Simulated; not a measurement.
Relaxed (001) slab cut from VP (space group P6_3/mmc (No. 194)); the slab's formula is VP, its outer planes V (top) and P (bottom):

```
CELL_PARAMETERS angstrom
3.13738 0.00000 0.00000
-1.56869 2.71705 0.00000
0.00000 0.00000 25.96216
ATOMIC_POSITIONS crystal
P 0.33333 0.66667 0.28979
V 0.00000 0.00000 0.34789
P 0.66667 0.33333 0.40988
V 0.00000 0.00000 0.47017
P 0.33333 0.66667 0.53077
V 0.00000 0.00000 0.59056
P 0.66667 0.33333 0.65295
V 0.00000 0.00000 0.70797
```

Computed with DFT PBE, scalar-relativistic, plane waves, PAW. Cutoff 420 eV; k points 12×12×1 on the computed 8-atom cell (Γ-centred); Gaussian smearing, width 0.10 eV; no spin polarisation. A dipole correction removes the field between periodic images along c.

The potential is the smooth part; its values at the atoms depend on the PAW datasets.

Q: How does the plane-averaged electrostatic potential energy of an electron run along c, counted from the Fermi level?

A: z (Å), V (eV) and a bar:
```
     2.60       5.41 ##############################
     2.88       5.41 ##############################
     3.17       5.41 ##############################
     3.46       5.41 ##############################
     3.75       5.41 ##############################
     4.04       5.41 ##############################
     4.33       5.41 ##############################
     4.62       5.40 ##############################
     4.90       5.39 ##############################
     5.19       5.36 ##############################
     5.48       5.29 ##############################
     5.77       5.12 ##############################
     6.06       4.72 #############################
     6.35       3.80 ###########################
     6.63       1.71 ########################
     6.92      -3.10 ################
     7.21      -9.28 ######
     7.50     -12.28 #
     7.79     -10.97 ###
     8.08      -7.08 ##########
     8.37      -6.47 ###########
     8.65      -8.52 #######
     8.94      -9.58 ######
     9.23      -9.36 ######
     9.52      -7.71 #########
     9.81      -5.26 #############
    10.10      -6.99 ##########
    10.38     -11.41 ###
    10.67     -12.97
    10.96     -10.63 ####
    11.25      -6.38 ###########
    11.54      -6.29 ###########
    11.83      -8.57 #######
    12.12      -9.61 #####
    12.40      -9.39 ######
    12.69      -7.81 ########
    12.98      -5.61 ############
    13.27      -7.65 #########
    13.56     -11.79 ##
    13.85     -12.87
    14.13     -10.15 #####
    14.42      -6.20 ###########
    14.71      -6.79 ##########
    15.00      -8.90 #######
    15.29      -9.67 #####
    15.58      -9.21 ######
    15.87      -7.28 #########
    16.15      -4.96 #############
    16.44      -7.45 #########
    16.73     -11.70 ##
    17.02     -12.88
    17.31     -10.46 ####
    17.60      -7.61 #########
    17.89      -8.20 ########
    18.17      -9.17 ######
    18.46      -9.16 ######
    18.75      -7.92 ########
    19.04      -4.45 ##############
    19.33      -0.23 #####################
    19.62       1.79 ########################
    19.90       2.87 ##########################
    20.19       3.48 ###########################
    20.48       3.82 ###########################
    20.77       4.01 ############################
    21.06       4.11 ############################
    21.35       4.16 ############################
    21.64       4.19 ############################
    21.92       4.21 ############################
    22.21       4.22 ############################
    22.50       4.22 ############################
    22.79       4.22 ############################
    23.08       4.23 ############################
    23.37       4.23 ############################
```

The vacuum level lies 4.23 eV (top face) and 5.41 eV (bottom face) above the Fermi level.

Wall time of the runs: PBE cell relaxation (4 atoms), 30 s; PBE relaxation (8 atoms), 70 s. They ran on one thread (processor not recorded). Each time covers all that its run computed. The program was a development build.
